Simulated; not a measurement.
# SiO2 (I-42d): Nb in place of Si, part 2 of 3

What happens around Nb in place of Si in SiO2 (I-42d)? The defect sits in a supercell of 24 host atoms, whose cell is held, in several charge states.

DFT PBE, scalar-relativistic, plane waves, PAW. The steps go on from the part before.

## 5. Charge 0, atoms relaxed

File input.yaml:

```yaml
crystal:
  lattice:
    - [-5.0262973975, 5.0262973975, 0.0]
    - [5.0262973975, 5.0262973975, 0.0]
    - [0.0, 0.0, -7.3717410235]
  atoms:
    - { symbol: Nb, position: [0.5, 0.0, 0.5], spin: 0.2 }
    - { symbol: Si, position: [1.0, 0.0, 0.0] }
    - { symbol: Si, position: [1.0, 0.5, 0.5] }
    - { symbol: Si, position: [0.5, 0.5, 0.0] }
    - { symbol: Si, position: [0.75, 0.25, 0.25] }
    - { symbol: Si, position: [0.25, 0.25, 0.75] }
    - { symbol: Si, position: [0.25, 0.75, 0.25] }
    - { symbol: Si, position: [0.75, 0.75, 0.75] }
    - { symbol: O, position: [0.5787606955, 0.1712393045, 0.375], spin: 0.2 }
    - { symbol: O, position: [0.0787606955, 0.1712393045, 0.875] }
    - { symbol: O, position: [0.0787606955, 0.6712393045, 0.375] }
    - { symbol: O, position: [0.5787606955, 0.6712393045, 0.875] }
    - { symbol: O, position: [0.6712393045, 0.4212393045, 0.125] }
    - { symbol: O, position: [0.1712393045, 0.4212393045, 0.625] }
    - { symbol: O, position: [0.1712393045, 0.9212393045, 0.125] }
    - { symbol: O, position: [0.6712393045, 0.9212393045, 0.625], spin: 0.2 }
    - { symbol: O, position: [0.8287606955, 0.0787606955, 0.125] }
    - { symbol: O, position: [0.3287606955, 0.0787606955, 0.625], spin: 0.2 }
    - { symbol: O, position: [0.3287606955, 0.5787606955, 0.125] }
    - { symbol: O, position: [0.8287606955, 0.5787606955, 0.625] }
    - { symbol: O, position: [0.9212393045, 0.3287606955, 0.375] }
    - { symbol: O, position: [0.4212393045, 0.3287606955, 0.875] }
    - { symbol: O, position: [0.4212393045, 0.8287606955, 0.375], spin: 0.2 }
    - { symbol: O, position: [0.9212393045, 0.8287606955, 0.875] }
  host:
    lattice:
      - [-2.5131486988, 2.5131486988, 3.6858705117]
      - [2.5131486988, -2.5131486988, 3.6858705117]
      - [2.5131486988, 2.5131486988, -3.6858705117]
    atoms:
      - { symbol: Si, position: [0.0, 0.0, 0.0] }
      - { symbol: Si, position: [0.75, 0.25, 0.5] }
      - { symbol: O, position: [0.375, 0.217478609, 0.342478609] }
      - { symbol: O, position: [0.967478609, 0.625, 0.842478609] }
      - { symbol: O, position: [0.782521391, 0.125, 0.157521391] }
      - { symbol: O, position: [0.875, 0.032521391, 0.657521391] }
basis:
  ecutwfc: 420
  xc_grid: 2
kpoints:
  mp_grid: { grid: [2, 2, 2], shift: [0.5, 0.5, 0.5] }
hamiltonian:
  xc: pbe
scf:
  occupations: { method: gaussian, width: 0.02 }
  lower_state_search: "off"
output:
  forces: true
  stress: false
  eigenvalues: true
  populations: true
  charged_corrections:
    defect_position: [0.5, 0.0, 0.5]
    epsilon: [[3.8795, 0.0, 0.0], [0.0, 3.8795, 0.0], [0.0, 0.0, 4.0911]]
magnetization:
  spin_polarized: true
relax:
  adjacent_minimum: "off"
  f_tol: 0.03
  max_steps: 40
```

Command:

```sh
dft run input.yaml --threads 8 --pin off --max-ram 16384MiB --backend cpu --events-out ev --progress --plain --runs-dir out
```

The log of the run (excerpt; [...] marks lines left out):

```text
Warning: RAYON_NUM_THREADS=8 ignored (pool sized by the plan → 8); use --threads N
[...]
Pseudopotentials: kind: paw
Pseudopotential: Nb, paw, valence charge 13, recommended cutoff 420 eV (normal), Nb.paw
Pseudopotential: Si, paw, valence charge 4, recommended cutoff 420 eV (normal), Si.paw
Pseudopotential: O, paw, valence charge 6, recommended cutoff 420 eV (normal), O.paw
Functional definition: PBE
[...]
Crystal: 24 atoms, lattice volume = 372.474 Å³
[...]
relax step   4: F+E_penalty+E_count = -18106.56121044 eV  Δ(F+E_penalty+E_count) = -3.687e-1 eV  max|allowed force component| = 3.042e-1 eV/Å  Δτ_max = 0.2000 Å  (8 SCF iters, dr2 threshold 1.91e-5 eV, accepted)
SCF iter   1: F=—  HF=-18106.682639 eV  |F-HF|=—  |Δ(HF+E_count)|=         —  Δρ=5.17e-3 (↑5.17e-3 ↓5.14e-3)  dr2=2.48e-1  dr2_m=1.09e-3  M=1.000 μB ∫|m|=1.072 μB  β_m=0.30  ethr=1.86e-3  ⟨swp⟩=4.0  Hψ=443  notcnv=0  defer=38
```

## 6. More of the same log: Nb_Si, charge +0, atoms relaxed at the host's cell

Output, continued:

```text
preconditioner: auto → Resta (q_TF=auto, 2.309 Å⁻¹)  ε∞=3.0  [insulator: Δε(μ)=0.469 eV  Ē_g=15.380 eV  σ=0.020 eV  W_gap=1.00  n_scr=80 (ndim 8)  ℏωp=21.9 eV  f_vac=0.244  D(μ)=0.00/eV (n_scr^D=0)  ε∞_Penn≈3.0]
spin=Collinear: Resta preconditioning applied to the charge; magnetization (m = ρ↑ − ρ↓) channel mixes plain (no charge-response kernel on spin).
SCF iter   2: F=—  HF=-18106.644258 eV  |F-HF|=—  |Δ(HF+E_count)|=   3.84e-2  Δρ=3.70e-3 (↑3.70e-3 ↓3.66e-3)  dr2=1.27e-1  dr2_m=6.07e-4  M=1.000 μB ∫|m|=1.072 μB  β_m=0.65  ethr=1.81e-4  ⟨swp⟩=1.0  Hψ=214  notcnv=0  defer=38
SCF iter   3: F=—  HF=-18106.616612 eV  |F-HF|=—  |Δ(HF+E_count)|=   2.76e-2  Δρ=1.16e-3 (↑1.16e-3 ↓1.15e-3)  dr2=1.21e-2  dr2_m=2.25e-5  M=1.000 μB ∫|m|=1.072 μB  β_m=0.57  ethr=9.29e-5  ⟨swp⟩=2.0  Hψ=268  notcnv=0  defer=38
SCF iter   4: F=—  HF=-18106.613896 eV  |F-HF|=—  |Δ(HF+E_count)|=   2.72e-3  Δρ=3.66e-4 (↑3.66e-4 ↓3.56e-4)  dr2=8.74e-4  dr2_m=6.63e-6  M=1.000 μB ∫|m|=1.072 μB  β_m=0.78  ethr=8.81e-6  ⟨swp⟩=2.0  Hψ=272  notcnv=0  defer=38
SCF iter   5: F=—  HF=-18106.614080 eV  |F-HF|=—  |Δ(HF+E_count)|=   1.84e-4  Δρ=1.51e-4 (↑1.51e-4 ↓1.49e-4)  dr2=2.37e-4  dr2_m=3.53e-7  M=1.000 μB ∫|m|=1.072 μB  β_m=0.69  ethr=6.38e-7  ⟨swp⟩=2.0  Hψ=273  notcnv=0  defer=38
SCF iter   6: F=—  HF=-18106.614017 eV  |F-HF|=—  |Δ(HF+E_count)|=   6.31e-5  Δρ=6.18e-5 (↑6.18e-5 ↓6.10e-5)  dr2=4.01e-5  dr2_m=1.44e-7  M=1.000 μB ∫|m|=1.072 μB  β_m=0.72  ethr=1.73e-7  ⟨swp⟩=2.0  Hψ=239  notcnv=0  defer=38
SCF iter   7: F=-18106.614009 eV  HF=-18106.614008 eV  |F-HF|=9.92e-7  |Δ(HF+E_count)|=   9.09e-6  Δρ=1.87e-5 (↑1.87e-5 ↓1.73e-5)  dr2=3.72e-6  dr2_m=5.67e-8  M=1.000 μB ∫|m|=1.072 μB  ethr=4.22e-9  ⟨swp⟩=13.5  Hψ=1158  notcnv=0
SCF 5 converged in 7 iterations: F = -18106.614009 eV  dr2 = 3.72e-6
relax step   5: F+E_penalty+E_count = -18106.61400867 eV  Δ(F+E_penalty+E_count) = -5.280e-2 eV  max|allowed force component| = 1.356e-1 eV/Å  Δτ_max = 0.1053 Å  (7 SCF iters, dr2 threshold 5.78e-6 eV, accepted)
SCF iter   1: F=—  HF=-18106.627585 eV  |F-HF|=—  |Δ(HF+E_count)|=         —  Δρ=1.41e-3 (↑1.41e-3 ↓1.40e-3)  dr2=1.94e-2  dr2_m=4.10e-4  M=1.000 μB ∫|m|=1.073 μB  β_m=0.30  ethr=1.27e-4  ⟨swp⟩=3.0  Hψ=381  notcnv=0  defer=38
preconditioner: auto → Resta (q_TF=auto, 2.309 Å⁻¹)  ε∞=3.0  [insulator: Δε(μ)=0.505 eV  Ē_g=15.370 eV  σ=0.020 eV  W_gap=1.00  n_scr=80 (ndim 8)  ℏωp=21.9 eV  f_vac=0.245  D(μ)=0.00/eV (n_scr^D=0)  ε∞_Penn≈3.0]
spin=Collinear: Resta preconditioning applied to the charge; magnetization (m = ρ↑ − ρ↓) channel mixes plain (no charge-response kernel on spin).
SCF iter   2: F=—  HF=-18106.624856 eV  |F-HF|=—  |Δ(HF+E_count)|=   2.73e-3  Δρ=1.01e-3 (↑1.01e-3 ↓9.90e-4)  dr2=9.93e-3  dr2_m=2.32e-4  M=1.000 μB ∫|m|=1.072 μB  β_m=0.65  ethr=1.41e-5  ⟨swp⟩=1.0  Hψ=214  notcnv=0  defer=38
SCF iter   3: F=—  HF=-18106.622768 eV  |F-HF|=—  |Δ(HF+E_count)|=   2.09e-3  Δρ=3.56e-4 (↑3.56e-4 ↓3.42e-4)  dr2=1.31e-3  dr2_m=7.18e-6  M=1.000 μB ∫|m|=1.072 μB  β_m=0.55  ethr=7.25e-6  ⟨swp⟩=2.0  Hψ=256  notcnv=0  defer=38
SCF iter   4: F=—  HF=-18106.622489 eV  |F-HF|=—  |Δ(HF+E_count)|=   2.79e-4  Δρ=1.13e-4 (↑1.13e-4 ↓9.69e-5)  dr2=8.22e-5  dr2_m=2.87e-6  M=1.000 μB ∫|m|=1.072 μB  β_m=0.75  ethr=9.56e-7  ⟨swp⟩=2.0  Hψ=252  notcnv=0  defer=38
SCF iter   5: F=—  HF=-18106.622499 eV  |F-HF|=—  |Δ(HF+E_count)|=   1.02e-5  Δρ=5.02e-5 (↑5.02e-5 ↓4.34e-5)  dr2=2.67e-5  dr2_m=6.34e-7  M=1.000 μB ∫|m|=1.072 μB  β_m=0.73  ethr=6.00e-8  ⟨swp⟩=2.5  Hψ=263  notcnv=0  defer=38
SCF iter   6: F=—  HF=-18106.622501 eV  |F-HF|=—  |Δ(HF+E_count)|=   1.93e-6  Δρ=2.07e-5 (↑2.07e-5 ↓1.95e-5)  dr2=4.18e-6  dr2_m=5.14e-8  M=1.000 μB ∫|m|=1.072 μB  β_m=0.86  ethr=1.95e-8  ⟨swp⟩=2.0  Hψ=267  notcnv=0  defer=38
SCF iter   7: F=-18106.622500 eV  HF=-18106.622500 eV  |F-HF|=1.32e-7  |Δ(HF+E_count)|=   6.47e-7  Δρ=6.71e-6 (↑6.71e-6 ↓6.16e-6)  dr2=4.75e-7  dr2_m=8.90e-9  M=1.000 μB ∫|m|=1.072 μB  ethr=2.67e-9  ⟨swp⟩=14.5  Hψ=990  notcnv=0
SCF 6 converged in 7 iterations: F = -18106.622500 eV  dr2 = 4.75e-7
relax step   6: F+E_penalty+E_count = -18106.62250029 eV  Δ(F+E_penalty+E_count) = -8.492e-3 eV  max|allowed force component| = 3.493e-2 eV/Å  Δτ_max = 0.0302 Å  (7 SCF iters, dr2 threshold 3.65e-6 eV, accepted)
SCF iter   1: F=—  HF=-18106.623538 eV  |F-HF|=—  |Δ(HF+E_count)|=         —  Δρ=4.64e-4 (↑4.64e-4 ↓4.58e-4)  dr2=2.01e-3  dr2_m=1.26e-5  M=1.000 μB ∫|m|=1.072 μB  β_m=0.30  ethr=1.66e-5  ⟨swp⟩=3.0  Hψ=376  notcnv=0  defer=38
preconditioner: auto → Resta (q_TF=auto, 2.309 Å⁻¹)  ε∞=3.0  [insulator: Δε(μ)=0.517 eV  Ē_g=15.366 eV  σ=0.020 eV  W_gap=1.00  n_scr=80 (ndim 8)  ℏωp=21.9 eV  f_vac=0.246  D(μ)=0.00/eV (n_scr^D=0)  ε∞_Penn≈3.0]
spin=Collinear: Resta preconditioning applied to the charge; magnetization (m = ρ↑ − ρ↓) channel mixes plain (no charge-response kernel on spin).
SCF iter   2: F=—  HF=-18106.623271 eV  |F-HF|=—  |Δ(HF+E_count)|=   2.67e-4  Δρ=3.33e-4 (↑3.33e-4 ↓3.28e-4)  dr2=1.04e-3  dr2_m=7.25e-6  M=1.000 μB ∫|m|=1.072 μB  β_m=0.65  ethr=1.46e-6  ⟨swp⟩=1.0  Hψ=214  notcnv=0  defer=38
SCF iter   3: F=—  HF=-18106.623043 eV  |F-HF|=—  |Δ(HF+E_count)|=   2.28e-4  Δρ=9.55e-5 (↑9.55e-5 ↓9.43e-5)  dr2=8.82e-5  dr2_m=1.88e-7  M=1.000 μB ∫|m|=1.072 μB  β_m=0.55  ethr=7.62e-7  ⟨swp⟩=2.0  Hψ=256  notcnv=0  defer=38
SCF iter   4: F=—  HF=-18106.623031 eV  |F-HF|=—  |Δ(HF+E_count)|=   1.17e-5  Δρ=3.47e-5 (↑3.47e-5 ↓3.30e-5)  dr2=7.87e-6  dr2_m=1.07e-7  M=1.000 μB ∫|m|=1.072 μB  β_m=0.78  ethr=6.44e-8  ⟨swp⟩=2.0  Hψ=245  notcnv=0  defer=38
SCF iter   5: F=—  HF=-18106.623033 eV  |F-HF|=—  |Δ(HF+E_count)|=   2.23e-6  Δρ=1.97e-5 (↑1.97e-5 ↓1.93e-5)  dr2=4.99e-6  dr2_m=1.21e-8  M=1.000 μB ∫|m|=1.072 μB  β_m=0.64  ethr=5.74e-9  ⟨swp⟩=2.0  Hψ=273  notcnv=0  defer=38
SCF iter   6: F=—  HF=-18106.623032 eV  |F-HF|=—  |Δ(HF+E_count)|=   8.62e-7  Δρ=7.72e-6 (↑7.72e-6 ↓7.54e-6)  dr2=5.10e-7  dr2_m=2.98e-9  M=1.000 μB ∫|m|=1.072 μB  β_m=0.81  ethr=3.64e-9  ⟨swp⟩=2.0  Hψ=253  notcnv=0  defer=38
SCF iter   7: F=-18106.623032 eV  HF=-18106.623032 eV  |F-HF|=1.41e-8  |Δ(HF+E_count)|=   1.47e-7  Δρ=1.81e-6 (↑1.81e-6 ↓1.53e-6)  dr2=2.91e-8  dr2_m=1.03e-9  M=1.000 μB ∫|m|=1.072 μB  ethr=7.30e-11  ⟨swp⟩=12.0  Hψ=887  notcnv=0
SCF 7 converged in 7 iterations: F = -18106.623032 eV  dr2 = 2.91e-8
relax step   7: F+E_penalty+E_count = -18106.62303232 eV  Δ(F+E_penalty+E_count) = -5.320e-4 eV  max|allowed force component| = 1.149e-2 eV/Å  Δτ_max = 0.0086 Å  (7 SCF iters, accepted)
SCF converged after 7 iterations
Magnetization: 1.0000 μB (69.0000 up, 68.0000 down)
Absolute magnetization: 1.0767 μB (∫|ρ↑−ρ↓|, with the PAW one-centre terms)
Spin contamination: 0.0024 ħ² per cell (⟨S²⟩ above its minimum at these occupations)
Per-site moments (μB) at R_I (Å): [(0.4318525827636492, 0.7936905891918976), (0.00014433021124586097, 0.6720391459987713), (8.395132879793131e-5, 0.666397563973718), (0.00014433021124591954, 0.672039145998771), (0.002743935406087146, 0.6672743882538333), (0.0027439354060871802, 0.6672743882538331), (0.002743935406087219, 0.667274388253833), (0.002743935406087211, 0.6672743882538333), (0.01497257496225792, 0.672819555290861), (-0.0003086518967249276, 0.671047706222528), (0.00010709091809943543, 0.6663975639737182), (0.00021099189730468338, 0.6720391459987711), (-0.0003086518967250394, 0.6710477062225283), (0.0001070909180994254, 0.6663975639737184), (0.00021099189730474667, 0.6720391459987713), (0.014972574962257982, 0.672819555290861), (0.000210991897304741, 0.6720391459987716), (0.014972574962257958, 0.6728195552908608), (-0.00030865189672504416, 0.6710477062225286), (0.00010709091809935595, 0.6663975639737181), (0.00010709091809944546, 0.666397563973718), (0.00021099189730468777, 0.672039145998771), (0.014972574962257932, 0.6728195552908606), (-0.0003086518967249374, 0.6710477062225279)]
Free energy (F): -18106.623032 eV
Harris-Foulkes:  -18106.623032 eV  (|F-HF|=1.41e-8)
Internal energy: -18106.623032 eV  (E = F + TS)
E sigma→0 (E₀):  -18106.623032 eV
Fermi energy:    5.807967 eV
--- Per-component energies (eV) ---
  E_band       = -946.738723
  E_kinetic    = 3555.934446
  E_local      = -10682.827065  (includes V_loc(G=0)·N_el)
  E_nonlocal   = 1055.522936
  E_hartree    = 3947.613399
  E_xc         = -1750.541363
  E_vxc        = -2057.283404  (∫ρ·V_xc dr)
  E_paw        = -9206.745672  (= ΣΔE_a)
  E_vpaw       = -713.351618  (= ΣTr[D̂ρ^β])
  E_aug_tail   = 0.041037  (compensation charges beyond the density's cutoff)
  E_ewald      = -5025.620750
  E_smearing   = -0.000000  (= −TS)
  E_closure    = 0.000000  (closes the sum)
  Σ components = -18106.623032   (vs F -18106.623032, Δ=0.00e0)
--- Forces (eV/Å), atoms counted from 1 ---
  atom   1  Nb     0.00000000    -0.00000000    -0.00000000
  atom   2  Si     0.00000000    -0.00000000    -0.00397244
  atom   3  Si    -0.00000000    -0.00000000     0.00000000
  atom   4  Si    -0.00000000    -0.00000000     0.00397244
  atom   5  Si    -0.00086309     0.00176646    -0.01149274
  atom   6  Si     0.00176646     0.00086309     0.01149274
  atom   7  Si     0.00086309    -0.00176646    -0.01149274
  atom   8  Si    -0.00176646    -0.00086309     0.01149274
  atom   9  O      0.00074469     0.00255381     0.00555988
  atom  10  O     -0.00548753    -0.00900481    -0.00202591
  atom  11  O     -0.00319162     0.00692124     0.00439296
  atom  12  O      0.00044858     0.00088858    -0.00624061
  atom  13  O      0.00900481    -0.00548753     0.00202591
  atom  14  O     -0.00692124    -0.00319162    -0.00439296
  atom  15  O     -0.00088858     0.00044858     0.00624061
  atom  16  O     -0.00255381     0.00074469    -0.00555988
  atom  17  O      0.00088858    -0.00044858     0.00624061
  atom  18  O      0.00255381    -0.00074469    -0.00555988
  atom  19  O     -0.00900481     0.00548753     0.00202591
  atom  20  O      0.00692124     0.00319162    -0.00439296
  atom  21  O      0.00319162    -0.00692124     0.00439296
  atom  22  O     -0.00044858    -0.00088858    -0.00624061
  atom  23  O     -0.00074469    -0.00255381     0.00555988
  atom  24  O      0.00548753     0.00900481    -0.00202591
  max |Σ_I F_I| component: 1.82e-17 eV/Å
--- Band table (eV) ---
  k-point 0 ↑: bands = ["-51.8045", "-28.2808", "-28.0604", "-28.0604", "-17.7314", "-17.4148", "-17.3989", "-17.0295", "-16.6835", "-16.6530", "-16.2580", "-16.0703", "-16.0253", "-15.9801", "-15.9466", "-15.9388", "-15.4670", "-15.2388", "-15.2211", "-15.1688", "-7.3706", "-6.6549", "-6.5697", "-5.7671", "-5.2137", "-5.0772", "-4.3906", "-4.1560", "-3.9377", "-3.9012", "-3.8268", "-3.6961", "-2.9833", "-2.9169", "-2.8364", "-2.6543", "-1.6368", "-1.5682", "-1.4907", "-1.4083", "-1.3478", "-1.2523", "-1.1706", "-1.0376", "-0.9539", "-0.8945", "-0.8348", "-0.7599", "-0.6109", "-0.5502", "-0.4388", "-0.3558", "-0.2985", "-0.1934", "-0.1280", "-0.0092", "0.1784", "0.2405", "0.3624", "0.4270", "0.5490", "0.5774", "0.6242", "0.7354", "0.8300", "0.9130", "0.9716", "1.0585", "5.5495", "6.0664", "7.3338", "7.4078", "7.4742", "7.7268", "9.1792", "9.3518", "9.4298", "10.1906", "10.3998", "10.5315", "10.6211", "10.6866", "10.9223", "10.9501", "11.1839", "11.1943", "11.3723", "11.5342", "11.7228", "11.9269", "12.0554", "12.1439", "12.2560"]
  k-point 0 ↓: bands = ["-51.2757", "-28.0845", "-27.2861", "-27.2861", "-17.7294", "-17.4127", "-17.3971", "-17.0247", "-16.6803", "-16.6501", "-16.2558", "-16.0704", "-16.0252", "-15.9796", "-15.9460", "-15.9384", "-15.4375", "-15.1939", "-15.1746", "-15.1384", "-7.3669", "-6.6504", "-6.5655", "-5.7600", "-5.2089", "-5.0703", "-4.3861", "-4.1521", "-3.9339", "-3.8991", "-3.8236", "-3.6906", "-2.9322", "-2.8605", "-2.7617", "-2.6071", "-1.6032", "-1.5352", "-1.4733", "-1.3869", "-1.3152", "-1.2237", "-1.1531", "-0.9983", "-0.9406", "-0.8769", "-0.8137", "-0.7451", "-0.5881", "-0.5199", "-0.4266", "-0.3271", "-0.2794", "-0.1554", "-0.1008", "0.0072", "0.2231", "0.2684", "0.3798", "0.4575", "0.5657", "0.5863", "0.6433", "0.7555", "0.8412", "0.9202", "0.9762", "1.0625", "6.4731", "6.9441", "7.5352", "7.6041", "7.7743", "7.8691", "9.2282", "9.3665", "9.4546", "10.2032", "10.4184", "10.5542", "10.6365", "10.6987", "10.9356", "10.9638", "11.1964", "11.2066", "11.3997", "11.5465", "11.7376", "11.9520", "12.0690", "12.1618", "12.2708"]
--- Relaxed structure (7 steps of the walk, 7 accepted, 0 SCFs on fresh bases) ---
  F+E_penalty+E_count = -18106.62303232 eV   max|allowed force component| = 1.149e-2 eV/Å
  atoms:
    - { symbol: Nb, position: [0.5, 0.0, 0.5000000000000001] }
    - { symbol: Si, position: [1.0, 0.0, 0.026816428689515833] }
    - { symbol: Si, position: [1.0, 0.5000000000000001, 0.5000000000000001] }
    - { symbol: Si, position: [0.5, 0.5, -0.026816428689515833] }
    - { symbol: Si, position: [0.7384288407858557, 0.26785586554612983, 0.2359532775978293] }
    - { symbol: Si, position: [0.23214413445387022, 0.23842884078585552, 0.7640467224021709] }
    - { symbol: Si, position: [0.2615711592141444, 0.7321441344538703, 0.2359532775978293] }
    - { symbol: Si, position: [0.7678558655461298, 0.7615711592141445, 0.7640467224021709] }
    - { symbol: O, position: [0.5454150218509572, 0.21077574862152876, 0.34219900712708573] }
    - { symbol: O, position: [0.07074686655596318, 0.18219260880874544, 0.9108054507262787] }
    - { symbol: O, position: [0.10185958711743731, 0.6551494159203777, 0.3735170107382686] }
    - { symbol: O, position: [0.5748695975252809, 0.6773184864925024, 0.8531979757933594] }
    - { symbol: O, position: [0.6821926088087455, 0.429253133444037, 0.0891945492737213] }
    - { symbol: O, position: [0.15514941592037773, 0.3981404128825628, 0.6264829892617315] }
    - { symbol: O, position: [0.17731848649250231, 0.9251304024747191, 0.1468020242066408] }
    - { symbol: O, position: [0.7107757486215286, 0.9545849781490429, 0.6578009928729143] }
    - { symbol: O, position: [0.8226815135074976, 0.07486959752528088, 0.1468020242066408] }
    - { symbol: O, position: [0.2892242513784713, 0.045415021850957235, 0.6578009928729143] }
    - { symbol: O, position: [0.31780739119125456, 0.5707468665559631, 0.0891945492737213] }
    - { symbol: O, position: [0.8448505840796221, 0.601859587117437, 0.6264829892617315] }
    - { symbol: O, position: [0.898140412882563, 0.3448505840796224, 0.3735170107382686] }
    - { symbol: O, position: [0.4251304024747192, 0.32268151350749763, 0.8531979757933594] }
    - { symbol: O, position: [0.4545849781490428, 0.7892242513784713, 0.34219900712708573] }
    - { symbol: O, position: [0.9292531334440369, 0.8178073911912546, 0.9108054507262787] }
--- Löwdin populations: 24 sites ---
  site symbol       q [e]    m [muB]
     0     Nb     11.4956     0.8618
     1     Si      2.2015     0.0014
     2     Si      2.1846     0.0009
     3     Si      2.2015     0.0014
     4     Si      2.2270     0.0034
     5     Si      2.2270     0.0034
     6     Si      2.2270     0.0034
     7     Si      2.2270     0.0034
     8      O      6.6964     0.0216
     9      O      6.7874    -0.0005
    10      O      6.7974     0.0002
    11      O      6.7936     0.0002
    12      O      6.7874    -0.0005
    13      O      6.7974     0.0002
    14      O      6.7936     0.0002
    15      O      6.6964     0.0216
    16      O      6.7936     0.0002
    17      O      6.6964     0.0216
    18      O      6.7874    -0.0005
    19      O      6.7974     0.0002
    20      O      6.7974     0.0002
    21      O      6.7936     0.0002
    22      O      6.6964     0.0216
    23      O      6.7874    -0.0005
  spilling = 0.012480 (of n_electrons = 137.000000)
```

It took 12 s on 8 threads of Arm Neoverse V2, shared host; peak memory 0.73 GiB.

Step by step:

```csv
step,energy from step 1 (eV/cell),largest force component (eV/Å)
1,0.0000,10.1394
2,-5.7368,3.7416
3,-7.0483,0.5530
4,-7.4170,0.3042
5,-7.4698,0.1356
6,-7.4783,0.0349
7,-7.4789,0.0115
```

Step 1 is the start.

The largest move, 0.44 Å, is shared by several atoms, O23 among them.

Result: free energy -18106.623 eV, gap on the mesh 0.52 eV, cell moment 1.00 μB.

[end of part 2 of 3]
